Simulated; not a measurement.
All numbers below come from DFT PBE, scalar-relativistic, plane waves, PAW. All cells share a 420 eV cutoff and Γ-centred k meshes spaced at most about 0.3 Å⁻¹ (about 0.25 or finer for metals, 2π included). No spin polarisation.

Each guess is relaxed in cell and atoms at zero pressure, on a coarse mesh first where it starts far from rest and then on a converged one. The steps can't lower the symmetry of the start, but it can rise. Energies are static (0 K, no zero-point motion).

Two unrelaxed guesses for In2Se3:

A.

```
CELL_PARAMETERS angstrom
5.24751 0.00000 0.00000
0.00000 5.24751 0.00000
0.00000 0.00000 5.24751
ATOMIC_POSITIONS crystal
In 0.50000 0.50000 0.50000
In 0.00000 0.00000 0.00000
Se 0.00000 0.50000 0.50000
Se 0.50000 0.00000 0.50000
Se 0.50000 0.50000 0.00000
```

B.

```
CELL_PARAMETERS angstrom
5.10388 0.00000 0.00000
-2.55194 4.42009 0.00000
0.00000 0.00000 6.49859
ATOMIC_POSITIONS crystal
In 0.33333 0.66667 0.33562
In 0.66667 0.33333 0.33562
Se 0.33333 0.66667 0.66185
Se 0.66667 0.33333 0.66185
Se 0.00000 0.00000 0.61133
```

Question: Which guess leads to the lower structure, and by how much?

Answer: B ends lower, by 27 meV/atom. A: Pm-3m at 28.9 Å³/atom → Pm-3m at 30.8 Å³/atom; B: P6mm at 29.3 Å³/atom → P6/mmm at 27.6 Å³/atom. Counting Se atoms around In (those within 1.25 times the shortest such distance or 1.15 times the sum of covalent radii, 1.27 where that leaves under three; the shortest distance is added where it exceeds 1.18 times the sum of covalent radii; a slash parts the counts of unlike sites), the end of A has In 6/12 from 3.8 Å and the end of B has In 5. End of A. Conventional cell: a = 5.357 Å. In on its first site has 6 Se at 2.68 Å; In on its second site has 12 Se at 3.79 Å (long against covalent radii, as for large ions); around Se lie 2 In at 2.68 Å, 4 In at 3.79 Å and 8 Se at 3.79 Å. End of B. Conventional cell: a = 5.226 Å, c = 5.833 Å. In has 5 Se at 2.92–3.02 Å and 3 In at 3.02 Å; Se on a site of symmetry -6m2 has 2 In at 2.92 Å and 3 Se at 3.02 Å; Se on a site of symmetry 6/mmm is surrounded by 6 In at 3.02 Å.

Ends held by symmetry can be saddle points. Neither end is the lowest form computed: that has space group P6_1 (No. 169), is reached from a Materials Project cell and lies 0.61 eV/atom below the better end. Even the lowest of the cells shown lies +0.08 eV/atom against the elements. For metals, differences of a few meV/atom aren't resolved. Some candidate types were left out of the draw beforehand, so a known form may be missing.
